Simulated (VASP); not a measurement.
# ZrSe₂: core-level shifts with a core hole

ZrSe₂, slab, 24 atoms in the cell. LDA, core levels, final state with a core hole; PAW potentials Se, Zr_sv (LDA set).

Element with the hole: Se; Shell: 3d; Electrons taken from the shell: 0.25; Excited electron: added to the valence; Cell repeated: 2 × 2 × 1.

## Input

INCAR:
```
SYSTEM = ZrSe2
  ALGO = Normal
  CLL = 2
  CLN = 3
  CLNT = 1
  CLZ = 0.25
  EDIFF = 1E-5
  ENCUT = 300
  GGA = CA
  ICORELEVEL = 2
  ISMEAR = 0
  LASPH = .TRUE.
  LCHARG = .FALSE.
  LREAL = Auto
  LWAVE = .FALSE.
  NBANDS = 116
  NELM = 120
  PREC = Accurate
  SIGMA = 0.05
```

KPOINTS:
```
k-points
0
Gamma
  3 3 1
```

POSCAR.step1:
```
ZrSe2
1.0
    7.5959961171      0.0000000000      0.0000000000
   -3.7979980587      6.5783256045      0.0000000000
    0.0000000000      0.0000000000     24.2880000000
Se Se Zr
1 15 8
Direct
    0.1666666667      0.3333333333      0.4362648221
    0.3333333334      0.1666666667      0.3087944664
    0.3333333334      0.6666666667      0.3087944664
    0.8333333333      0.1666666667      0.3087944664
    0.8333333334      0.6666666667      0.3087944664
    0.1666666667      0.8333333333      0.4362648221
    0.6666666667      0.3333333333      0.4362648221
    0.6666666667      0.8333333333      0.4362648221
    0.3333333334      0.1666666667      0.5637351779
    0.3333333334      0.6666666667      0.5637351779
    0.8333333333      0.1666666667      0.5637351779
    0.8333333334      0.6666666667      0.5637351779
    0.1666666667      0.3333333333      0.6912055336
    0.1666666667      0.8333333333      0.6912055336
    0.6666666667      0.3333333333      0.6912055336
    0.6666666667      0.8333333333      0.6912055336
    0.0000000000      0.0000000000      0.3725296443
    0.0000000000      0.5000000000      0.3725296443
    0.5000000000      0.0000000000      0.3725296443
    0.5000000000      0.5000000000      0.3725296443
    0.0000000000      0.0000000000      0.6274703557
    0.0000000000      0.5000000000      0.6274703557
    0.5000000000      0.0000000000      0.6274703557
    0.5000000000      0.5000000000      0.6274703557
```

POSCAR.step2:
```
ZrSe2
1.0
    7.5959961171      0.0000000000      0.0000000000
   -3.7979980587      6.5783256045      0.0000000000
    0.0000000000      0.0000000000     24.2880000000
Se Se Zr
1 15 8
Direct
    0.3333333334      0.1666666667      0.3087944664
    0.3333333334      0.6666666667      0.3087944664
    0.8333333333      0.1666666667      0.3087944664
    0.8333333334      0.6666666667      0.3087944664
    0.1666666667      0.3333333333      0.4362648221
    0.1666666667      0.8333333333      0.4362648221
    0.6666666667      0.3333333333      0.4362648221
    0.6666666667      0.8333333333      0.4362648221
    0.3333333334      0.1666666667      0.5637351779
    0.3333333334      0.6666666667      0.5637351779
    0.8333333333      0.1666666667      0.5637351779
    0.8333333334      0.6666666667      0.5637351779
    0.1666666667      0.3333333333      0.6912055336
    0.1666666667      0.8333333333      0.6912055336
    0.6666666667      0.3333333333      0.6912055336
    0.6666666667      0.8333333333      0.6912055336
    0.0000000000      0.0000000000      0.3725296443
    0.0000000000      0.5000000000      0.3725296443
    0.5000000000      0.0000000000      0.3725296443
    0.5000000000      0.5000000000      0.3725296443
    0.0000000000      0.0000000000      0.6274703557
    0.0000000000      0.5000000000      0.6274703557
    0.5000000000      0.0000000000      0.6274703557
    0.5000000000      0.5000000000      0.6274703557
```

Commands (each step's output is kept before the next begins):
```
cat potpaw_LDA.64/Se/POTCAR potpaw_LDA.64/Se/POTCAR potpaw_LDA.64/Zr_sv/POTCAR > POTCAR
cp POSCAR.step1 POSCAR
mpirun -np 4 vasp_std > vasp.out
rm WAVECAR CHG
cp POSCAR.step2 POSCAR
mpirun -np 4 vasp_std > vasp.out
```

## Result

Se 3d binding energy by site (the hole sits on the first atom of each POSCAR):

| Site | Against the first (eV) |
|---|---|
| first atom of POSCAR.step1 | 0.00 |
| first atom of POSCAR.step2 | -0.05 |

VASP 6.6.1 took 231 s on 4 cores (Intel Xeon 6975P-C (Granite Rapids)), a shared host.
